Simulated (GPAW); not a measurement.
Runs of GPAW 26.7.0 on AlPt. It takes space group Pm-3m (No. 221, cubic). Conventional cell: a = 3.092 Å, b = 3.092 Å, c = 3.092 Å, α = 90.00°, β = 90.00°, γ = 90.00°. Around Pt (site symmetry m-3m) lie 8 Al at 2.68 Å. Around Al (site symmetry m-3m) lie 8 Pt at 2.68 Å. Measurements of this composition are mostly on another form, of space group No. 198.

```csv
level,gap on the mesh (eV),pressure (GPa),relaxed volume (Å³/atom)
PBEsol+D3(BJ)+ATM,none,0.0,(a)
PBEsol,none,0.1,14.36
PBEsol+D4,none,0.0,14.13
PBEsol+D3(BJ),none,0.0,(b)
PBEsol+D3,none,0.0,14.00
```

Alike in all rows: task relaxation of cell and atoms; potentials or basis PAW data sets generated in the run's folder for this functional, pw; no spin polarisation; cell relaxed; k mesh 9 × 9 × 9; cutoff (eV) 600; smearing fermi-dirac 0.05 eV.

Q: Fill in the values left out.

A: (a) 14.04; (b) 13.94.

Caveats: the real-space grid changes only in steps as the cell moves; pairwise dispersion overbinds metals, which lowers pressure and volume (some runs).

A k mesh can miss the band edges, and the runs leave out spin-orbit coupling on Pt.

A gap of «none» marks a metal or a gap under the smearing width.

Cost: 5 timed runs behind this (inputs of 2 atoms) needed 23 to 30 s of wall time each (median 29 s), on one thread of Intel Xeon 6975P-C (Granite Rapids). Of these: PBEsol cell relaxation, 23 s; PBEsol+D4 cell relaxation, 30 s. The times give a sense of scale, and aren't a controlled comparison. The hosts were shared with other jobs, which can slow a run.
